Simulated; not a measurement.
## What a change of settings does: ZrIr

First run: DFT, PBE, PAW with the program's default frozen-core files, scalar-relativistic.

Command: `dft run input.yaml --threads 1 --pin off --max-ram 2048MiB --backend cpu --events-out ev --progress --plain --runs-dir out` It took 15 s on 1 thread of Arm Neoverse V1 (shared host), peak memory 0.35 GiB.

```yaml
crystal:
  lattice:
    - [3.318, 0.0, 0.0]
    - [0.0, 3.318, 0.0]
    - [0.0, 0.0, 3.318]
  atoms:
    - { symbol: Zr, position: [0.5, 0.5, 0.5] }
    - { symbol: Ir, position: [0.0, 0.0, 0.0] }
kpoints:
  mp_grid: { grid: [12, 12, 12] }
scf:
  occupations: { method: fermi_dirac, width: 0.05 }
hamiltonian:
  xc: pbe
  pseudopotentials: { kind: paw }
output:
  forces: true
  stress: true
relax:
  f_tol: 0.005
  max_steps: 50
  cell: {}
```

The cell is entry 1523583 of the Crystallography Open Database, unrelaxed.

This run: cell and atoms relaxed.

It converges in 34 SCF iterations over all geometries at a pressure of 0.01 GPa, ending at 18.05 Å³/atom, cutoff 420 eV.

A second input differs as follows:

```diff
 kpoints:
-  mp_grid: { grid: [12, 12, 12] }
+  mp_grid: { grid: [1, 1, 1] }
 scf:
   occupations: { method: fermi_dirac, width: 0.05 }
+  max_iter: 75
 hamiltonian:
```

What is wrong with it, and what does the program do?

The change was made to test one k-point for a small cell. The run converges in 30 SCF iterations over all geometries at a pressure of -0.01 GPa, ending at 15.39 Å³/atom, cutoff 420 eV, free energy -3.46 eV/atom against the first run's. Compare each number with the sound run's before taking it for a property of the system. The log ends:
```
  P = ⅓ Tr σ = -0.0118 GPa (-0.118 kbar)
--- Relaxed structure (4 steps of the walk, 4 accepted, 1 SCFs on fresh bases) ---
  F+E_penalty+E_count = -16127.63784745 eV   max|allowed force component| = 2.760e-27 eV/Å   (the final SCF, on the basis selected at the relaxed cell)
  cell:  # Å, volume = 30.7767 Å³
    - [3.133820036237204, 1.4614999630063554e-33, 1.0913603018194335e-33]
    - [1.4614999630063554e-33, 3.133820036237204, 0.0]
    - [1.2197556314452493e-33, 0.0, 3.133820036237204]
  atoms:
    - { symbol: Zr, position: [0.5, 0.5, 0.5] }
    - { symbol: Ir, position: [-5.856340779175446e-44, -1.5115860645008162e-35, -1.451122621902764e-35] }
```
